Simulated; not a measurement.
**ZrRu under changes of volume**

One of the cells (17.212 Å³/atom); the others are scaled copies at fixed shape and fractional positions:

```
CELL_PARAMETERS angstrom
3.25300 0.00000 0.00000
0.00000 3.25300 0.00000
0.00000 0.00000 3.25300
ATOMIC_POSITIONS crystal
Ru 0.00000 0.00000 0.00000
Zr 0.50000 0.50000 0.50000
```

| Item | Value |
| --- | --- |
| Program | unnamed code |
| Functional | PBE |
| Potentials or basis | built-in PAW |
| Cutoff | 420 eV (not typed: the program's choice for these potentials) |
| k mesh | 8 × 8 × 8 |
| Occupations | fermi-dirac, width 0.05 eV |
| Spin | no spin polarisation |

| volume (Å³/atom) | energy over the lowest point (meV/atom) | pressure (GPa) |
| --- | --- | --- |
| 16.179 | ? | ? |
| 16.523 | 29.80 | 11.1 |
| 16.867 | 10.95 | 6.6 |
| 17.212 | 1.32 | 2.5 |
| 17.556 | 0.00 | -1.1 |
| 17.900 | 6.13 | -4.4 |
| 18.244 | 18.92 | -7.3 |

What does the run at 16.179 Å³/atom give?

Energy over the lowest point 58.86 meV/atom; pressure 16.1 GPa.

Worked out: A Birch-Murnaghan fit of order 3 (a polynomial in V^(-2/3)) to the other rows has its minimum at 17.44 Å³/atom with B0 = V·E''(V) = 182 GPa and B' = 4.5. It gives 58.94 meV/atom at 16.179 Å³/atom, against the run's 58.86, and -dE/dV = 16.2 GPa, against 16.1.

Energies are extrapolated to zero smearing.

Time and hardware: 7 timed runs behind this (PBE single point; inputs of 2 atoms) needed 0.7 to 0.94 s of wall time each (median 0.72 s), on 2 threads of Arm Neoverse V2. Launch command: `dft run input.yaml --threads 2 --pin off --max-ram 5120MiB --backend cpu --events-out ev --progress --plain --runs-dir out`. The hosts were shared, so the times are rough. The program was a development build.
